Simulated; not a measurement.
## TiAl3: the effect of target pressure

Crystal: TiAl3.

```xyz
4
Lattice="-1.9111 1.9111 4.2807 1.9111 -1.9111 4.2807 1.9111 1.9111 -4.2807" Properties=species:S:1:pos:R:3 pbc="T T T"
Ti    0.0000    0.0000    0.0000
Al    1.9111    0.0000    2.1403
Al    0.0000    1.9111    2.1403
Al    0.0000    0.0000    4.2807
```

The cell comes from a database or a generator and needn't be the stable form of this composition.

Alike in all runs:

* Program: an electronic-structure code
* Task: relaxation of cell and atoms
* Functional: PBEsol
* Potentials or basis: built-in PAW
* Cutoff: 420 eV (not typed: the program's choice for these potentials)
* k mesh: 10 × 10 × 10
* Occupations: fermi-dirac, width 0.05 eV
* Spin: no spin polarisation

Each run relaxes the cell or the atoms first.

| target pressure | relaxed volume (Å³/atom) |
| --- | --- |
| 0 GPa | 15.57 |
| 2 GPa | 15.30 |
| 5 GPa | ? |
| 10 GPa | 14.42 |
| 20 GPa | 13.58 |
| 30 GPa | 12.93 |

Problem. What does the run with target pressure 5 GPa give?

Solution. Relaxed volume 14.94 Å³/atom.

Worked out: In Murnaghan's law V^(-B') rises as a straight line in P. The other rows fit best with B' = 3.7, V0 = 15.57 Å³/atom and B0 = 112 GPa, which gives 14.94 Å³/atom at 5 GPa, against the run's 14.94.

Caveats: the plane-wave basis is chosen anew once the cell has moved, so the energies of steps on either side of that aren't comparable; the PAW data sets come from PBE, with cores solved anew for the run's functional, which leaves a small shift of forces and pressure; the volume moved by over 15 % (some runs).

Run times: 6 timed runs behind this (PBEsol cell relaxation; inputs of 4 atoms) took 9.9 to 20 s of wall time each (median 14 s), on 2 threads of Arm Neoverse V2. Launch command: `dft run input.yaml --threads 2 --pin off --max-ram 5632MiB --backend cpu --events-out ev --progress --plain --runs-dir out`. The hosts were shared, so the times are rough. The program was a development build.
